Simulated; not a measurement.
**One atom moved along a line in HgO**

Theory: DFT LDA, scalar-relativistic, plane waves, PAW. The runs took a 420 eV cutoff, a Γ-centred 9×9×4 mesh and Gaussian smearing (0.05 eV). Spin–orbit coupling is left out, which matters for the heavy elements here. No spin polarisation. Energies are free energies at this smearing, counted from the undisturbed cell; pressure is positive in compression.

Reference structure (as given, not relaxed at this level; it stands at -6.9 GPa; this form isn't the usual structure):

```
Hg O
1.0
     3.61499    0.00000    0.00000
    -1.80749    3.13067    0.00000
     0.00000    0.00000    8.83537
Hg O
3 3
Direct
  0.24027 0.24027 0.50000
  0.00000 0.75973 0.16667
  0.75973 0.00000 0.83333
  0.54061 0.54061 0.00000
  0.00000 0.45939 0.66667
  0.45939 0.00000 0.33333
```

Atom 1 (Hg) is moved by x along the Cartesian unit vector (-0.614, 0.333, 0.715); the cell and all other atoms stay fixed.

| x (Å) | ΔE (meV/cell) | force along x on the moved atoms (eV/Å) | pressure (GPa) | gap on the mesh (eV) |
| --- | --- | --- | --- | --- |
| -0.2000 | ? | ? | -4.3 | 1.17 |
| -0.1000 | 126.6 | 2.58 | -6.3 | 1.21 |
| 0.0000 | 0.0 | 0.00 | -6.9 | 1.23 |
| 0.0500 | 31.2 | -1.25 | -6.8 | 1.23 |
| 0.1500 | 291.4 | -4.04 | -5.5 | 1.20 |

Give the withheld values.

ΔE (meV/cell) at x (Å) = -0.2000: 534.0; force along x on the moved atoms (eV/Å) at x (Å) = -0.2000: 5.72.

Time and hardware: 5 of the runs behind this (LDA single point; inputs of 6 atoms) took 13 to 62 s of wall time each (median 56 s), on 2 threads (processor not recorded). Launch command: `dft run input.yaml --threads 2 --pin off --max-ram 2560MiB --backend cpu --events-out ev --progress --plain --runs-dir out`. The program was a development build.
